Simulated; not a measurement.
Runs of the program on V. The structure is hexagonal, space group P6_3/mmc (No. 194). The conventional cell has a = 2.604 Å, b = 2.604 Å, c = 4.723 Å, α = 90.00°, β = 90.00°, γ = 120.00°. V (site symmetry -6m2) is surrounded by 12 V at 2.60 to 2.80 Å. This isn't the form of V at room conditions, which is bcc.

| task | level | spin | U | cutoff (eV) | basis error allowed | gap on the mesh (eV) | pressure (GPa) | moment (μB) | V0 of scaled cells (Å³/atom) | B0 (GPa) |
| --- | --- | --- | --- | --- | --- | --- | --- | --- | --- | --- |
| density of states | PBEsol+U | collinear, ferromagnetic start | V d U = 2 eV | 262 | 0.001 eV/atom | none | -2.8 | (a) | - | - |
| single point | PBEsol | collinear, ferrimagnetic start | - | 262 | 0.001 eV/atom | none | -7.2 | 0.00 | - | - |
| equation of state | PBEsol | collinear, ferromagnetic start | - | - | 0.0005 eV/atom | - | - | - | 13.30 | (b) |
| band structure | LDA | collinear, ferromagnetic start | - | 261 | 0.001 eV/atom | - | -12.9 | 0.00 | - | - |
| equation of state | r2SCAN | collinear, ferromagnetic start | - | - | 0.001 eV/atom | - | - | - | 13.61 | 183 |
| density of states | PBEsol | collinear, ferromagnetic start | - | 262 | 0.001 eV/atom | none | -7.2 | 0.00 | - | - |

Alike in all rows: potentials or basis all-electron LAPW, scalar-relativistic; cell as given; k mesh 12 × 12 × 6; smearing fermi-dirac 0.05 eV.

Problem. Estimate the missing entries.

Solution. (a) 1.29; (b) 188.

Caveats: the cell was scaled at fixed shape and fractional positions, which overstates the stiffness of a crystal with free parameters, most of all of layers and chains (some runs); the magnetic state may not be the lowest (some runs); U is the effective U less J, on atomic orbitals that reach past the spheres (some runs); the U is typed as a test and isn't derived for this compound (some runs).

A k mesh can miss the band edges.

A gap of «none» marks a metal or a gap under the smearing width.

Not every run made on this cell is shown here.

Run times: 6 timed runs behind this (inputs of 2 atoms) took 17 s to 4.6 min of wall time each (median 70 s), on 2 threads of various Arm Neoverse and Intel Xeon processors. Among them: PBEsol single point, 68 s; LDA band structure, 72 s; PBEsol equation of state, 1.9 min; r2SCAN equation of state, 4.6 min. The times give a sense of scale, and aren't a controlled comparison. The hosts were shared, so the times are rough. The program was a development build.
